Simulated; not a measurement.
A 6-atom cell of AlOCl started from a crystallographic database, relaxed with r2SCAN+rVV10. Space group Pmmn (No. 59), orthorhombic; conventional cell a = 3.143 Å, b = 3.611 Å, c = 7.784 Å, 14.72 Å³ an atom. Al has 4 O at 1.86–1.98 Å and 2 Cl at 2.29 Å; Cl has 2 Al at 2.29 Å; O has 4 Al at 1.86–1.98 Å.

```yaml
crystal:
  lattice:
    - [3.14256, 0.00000, 0.00000]
    - [0.00000, 3.61078, 0.00000]
    - [0.00000, 0.00000, 7.78406]
  atoms:
    - { symbol: Al, position: [0.00000, 0.50000, 0.10561] }
    - { symbol: Al, position: [0.50000, 0.00000, 0.89439] }
    - { symbol: Cl, position: [0.50000, 0.50000, 0.32043] }
    - { symbol: Cl, position: [0.00000, 0.00000, 0.67957] }
    - { symbol: O, position: [0.50000, 0.50000, 0.95041] }
    - { symbol: O, position: [0.00000, 0.00000, 0.04959] }
```

The questions ask for values computed with an electronic-structure code on this geometry. No spin polarisation and no zero-point or thermal motion.

Given (8×8×4 mesh): LDA gives an indirect gap of 5.56 eV, from Z–U (0.84 of the way from Z) to Γ; the least direct gap is 5.83 eV at Γ.

(1) Estimate the gap with HSE06 on 6×4×2.

(2) How does the gap change from LDA to DDH-PBE0 (6×4×2)?

(3) What does PBE0 give for the gap (6×4×2 mesh)?

(4) What does Hartree-Fock give for the gap (6×4×2 mesh)?

(5) How strongly does the crystal screen a field with clamped ions (r2SCAN)?

(6) What do these levels agree on?

Results:

(1) With HSE06 the valence top lies at Z–U (0.84 of the way from Z) and the conduction bottom at Γ, 7.41 eV higher; the smallest vertical gap, at Γ, is 7.61 eV. The gap differs by +1.85 eV from LDA's.

(2) With DDH-PBE0 the valence top lies at Z–U (0.84 of the way from Z) and the conduction bottom at Γ, 8.87 eV higher; the smallest vertical gap, at Γ, is 9.03 eV. The share of exact exchange is 0.325. The gap differs by +3.31 eV from LDA's.

(3) The PBE0 gap is indirect, 8.16 eV (Z–U (0.84 of the way from Z) to Γ), below the direct gap of 8.35 eV at Γ. The gap differs by +2.60 eV from LDA's.

(4) The Hartree-Fock gap is indirect, 15.37 eV (T–Z (0.50 of the way from T) to Γ), below the direct gap of 15.46 eV at Γ. The gap differs by +9.81 eV from LDA's.

(5) ε∞: 3.17, 2.74 and 2.89 along x, y and z. Born charges, averaged over directions: Al +2.87, Cl -0.89, O -1.99 e.

(6) Among these functionals the gap stays indirect.

Where an edge lies off the special points, it is a point of the mesh or the k point where a search put PBE's edge or least direct gap, reused for the other functionals, whose own edges may lie a little apart.

The meshes of the hybrids are coarse, so their gaps aren't converged to the digits shown.

PBE's own run along the path (5.86 eV) came before the search for the edges and missed one, so it isn't listed.

Time and hardware: 11 timed runs behind this (inputs of 6 atoms) took 3.8 s to 2.2 min of wall time each (median 34 s), on 2 threads of AMD EPYC 7R13 (Zen 3), plus one NVIDIA H100 GPU for 4 of the runs. Of these: LDA single point, 3.8 s on 2 threads; PBE band structure, 4.5 s on 2 threads; r2SCAN single point, 7.4 s on 2 threads; HSE06 single point, 22 s on one NVIDIA H100 GPU, with 2 threads; PBE0 single point, 34 s on one NVIDIA H100 GPU, with 2 threads; r2SCAN+rVV10 relaxation, 38 s on 2 threads. Each time covers all that its run computed. The hosts were shared, so the times are rough. The program was a development build.
